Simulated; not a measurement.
Computed with an electronic-structure code, not measured. Plane-wave DFT: an element X is put into a periodic supercell of the crystal below and the atoms relax. X is one of the candidates, and is told by the neutral defect's formation energy over the elements (uncorrected), its moments where the run had spin, and its relaxed neighbours, eight at most.

```
cell
1.0
     0.0000    3.2455    3.2455
     3.2455    0.0000    3.2455
     3.2455    3.2455    0.0000
Cd Te
1 1
Direct
  0.0000 0.0000 0.0000
  0.2500 0.2500 0.2500
```

host atoms in supercell: 32
functional: PBEsol
wave cutoff: 420 eV
k mesh: 2, 2, 2
k shift: 0.5, 0.5, 0.5 mesh steps
gaussian smearing: 0.02 eV
start displacement: 0 angstrom
electrons started on: no chosen atoms
candidate elements: F, P, S, Mn, Fe, Y
found formation energy: -0.257 eV
found largest move from host sites: 0.227 angstrom

```json
{"supercell vector": "A", "supercell times a (host cell vectors)": "1", "supercell times b (host cell vectors)": "-3", "supercell times c (host cell vectors)": "1"}
{"supercell vector": "B", "supercell times a (host cell vectors)": "-3", "supercell times b (host cell vectors)": "1", "supercell times c (host cell vectors)": "1"}
{"supercell vector": "C", "supercell times a (host cell vectors)": "1", "supercell times b (host cell vectors)": "1", "supercell times c (host cell vectors)": "-3"}
```

| change element | change kind | change place a (host cell vectors) | change place b (host cell vectors) | change place c (host cell vectors) |
| --- | --- | --- | --- | --- |
| X | on Te | -0.75 | 1.25 | -1.75 |

| found neighbour element | found neighbour distance (angstrom) |
| --- | --- |
| Cd | 2.584 |
| Cd | 2.584 |
| Cd | 2.584 |
| Cd | 2.584 |

Task: Which element is X?

Result: S.

Caveats: the atoms kept the symmetry of the start, so a distorted state could lie lower; the supercell is small.

Timing: 4 timed runs behind this (inputs of 2 to 32 atoms) took 1.4 to 74 s of wall time each, on 8 threads of Arm Neoverse V2. For example: PBEsol cell relaxation (2 atoms), 2.9 s; PBEsol single point (32 atoms), 14 s; PBEsol relaxation (32 atoms), 74 s. Launch command: `dft run input.yaml --threads 8 --pin off --max-ram 16384MiB --backend cpu --events-out ev --progress --plain --runs-dir out`. The times give a sense of scale, and aren't a controlled comparison. The machines were shared, so the times are rough. The program was a development build.
